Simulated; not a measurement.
# VAg3O4: the band gap up the ladder of functionals

The task here is to estimate one member of a computed series from the others.

The runs shown are made with an electronic-structure code. PAW datasets, plane waves. The values are computed, spin-unpolarised, and not measurements.

**Starting point**

The cell was relaxed beforehand with r2SCAN.

Space group C2/c (No. 15), monoclinic; a = 10.085 Å, b = 4.984 Å, c = 10.206 Å, β = 115.7° in the conventional setting, 14.45 Å³ an atom. V has 4 O at 1.72–1.73 Å; Ag has 3 O at 2.16–2.46 Å; Ag has 4 O at 2.35–2.39 Å; O has 1 V at 1.73 Å and 3 Ag at 2.16–2.46 Å; O has 1 V at 1.72 Å and 2 Ag at 2.18–2.35 Å.

Structure file:

```
V Ag O
1.0
     5.04256   -2.49201   -0.01535
     5.04256    2.49201   -0.01535
    -4.39642    0.00000    9.21084
V Ag O
2 6 8
Direct
  0.46563 0.53437 0.25000
  0.53437 0.46563 0.75000
  0.78495 0.69037 0.09437
  0.69037 0.78495 0.59437
  0.21505 0.30963 0.90563
  0.30963 0.21505 0.40563
  0.00000 0.00000 0.00000
  0.00000 0.00000 0.50000
  0.61224 0.14581 0.78662
  0.85419 0.38776 0.71338
  0.38776 0.85419 0.21338
  0.14581 0.61224 0.28662
  0.57569 0.23885 0.10181
  0.42431 0.76115 0.89819
  0.76115 0.42431 0.39819
  0.23885 0.57569 0.60181
```

Set-up of the first run:

input.yaml reads:

```yaml
crystal:
  lattice:
    - [5.0425639759, -2.4920104891, -0.0153521462]
    - [5.0425639759, 2.4920104891, -0.0153521462]
    - [-4.3964206031, 0.0, 9.2108446558]
  atoms:
    - { symbol: V, position: [0.4656262484, 0.5343737516, 0.25] }
    - { symbol: V, position: [0.5343737516, 0.4656262484, 0.75] }
    - { symbol: Ag, position: [0.7849471284, 0.6903678112, 0.0943706308] }
    - { symbol: Ag, position: [0.6903678112, 0.7849471284, 0.5943706308] }
    - { symbol: Ag, position: [0.2150528716, 0.3096321888, 0.9056293692] }
    - { symbol: Ag, position: [0.3096321888, 0.2150528716, 0.4056293692] }
    - { symbol: Ag, position: [0.0, 0.0, 0.0] }
    - { symbol: Ag, position: [0.0, 0.0, 0.5] }
    - { symbol: O, position: [0.6122367811, 0.1458105179, 0.7866229579] }
    - { symbol: O, position: [0.8541894821, 0.3877632189, 0.7133770421] }
    - { symbol: O, position: [0.3877632189, 0.8541894821, 0.2133770421] }
    - { symbol: O, position: [0.1458105179, 0.6122367811, 0.2866229579] }
    - { symbol: O, position: [0.5756895345, 0.238850015, 0.1018072639] }
    - { symbol: O, position: [0.4243104655, 0.761149985, 0.8981927361] }
    - { symbol: O, position: [0.761149985, 0.4243104655, 0.3981927361] }
    - { symbol: O, position: [0.238850015, 0.5756895345, 0.6018072639] }
kpoints:
  mp_grid: { grid: [6, 6, 4] }
  band_path:
    path:
      - [[0.0, 0.0, 0.0], [-0.3251858594312, 0.3251858594312, -2.992858193072e-18]]
      - [[-0.6748141405688, -0.3251858594312, 6.307105889055e-17], [-0.5, -0.5, 6.307105889055e-17], [0.0, 0.0, 0.0], [-0.5, -0.5, 0.5], [-0.7070206095349, -0.2929793904651, 0.5]]
      - [[-0.2929793904651, 0.2929793904651, 0.5], [2.509531033193e-20, 2.509531033193e-20, 0.5], [0.0, 0.0, 0.0]]
      - [[-0.5, 1.512096962988e-17, 0.5], [0.0, 0.0, 0.0], [-0.5, -6.644993383875e-18, 2.618669939175e-17]]
    npoints: 10
hamiltonian:
  xc: pbe
scf:
  occupations: { method: fermi_dirac, width: 0.02 }
  n_extra_bands: 8
output:
  forces: true
  stress: true
  eigenvalues: true
  write_density: true
  write_potential: true
  elf: true
  volumetric_format: npy
```

Among the steps run: PBE bands along the symmetry lines; r2SCAN at the same geometry; HSE06 at the same geometry; PBE+SOC at the same geometry; PBE0.

One of the session's tables, all rows but one given; the rest of the session is left out.

```
  level  gap (eV)
    PBE         ?
 r2SCAN      1.16
  HSE06      2.05
PBE+SOC      0.88
   PBE0      2.78
```

Q: Estimate the row for PBE from the others.

As computed: gap (eV): 0.89. In the column «gap (eV)» it lies between PBE+SOC (0.88) and r2SCAN (1.16).

Meshes: PBE 6×6×4, r2SCAN 6×6×4, HSE06 4×4×2, PBE+SOC 6×6×4, PBE0 4×4×2

The gap runs from 0.88 eV (PBE+SOC) to 2.78 eV (PBE0). Against HSE06, PBE is short by 1.16 eV, at 44 % of it, and r2SCAN 57 %. PBE0 lies 0.73 eV above HSE06, which differs from it by screening the long-range exchange.

To keep in mind: Warnings in the runs' records: stress scf threshold loose, stress exchange threshold loose.

Cost: 5 timed runs behind this (inputs of 16 atoms) needed 15 s to 3.7 min of wall time each (median 59 s), on one NVIDIA H100 GPU, with 2 threads of AMD EPYC 7R13 (Zen 3). Of these: PBE band structure, 15 s; r2SCAN single point, 27 s; PBE0 single point, 3.3 min; HSE06 single point, 3.7 min. The times give a sense of scale, and aren't a controlled comparison. The hosts were shared, and the program was a development build.
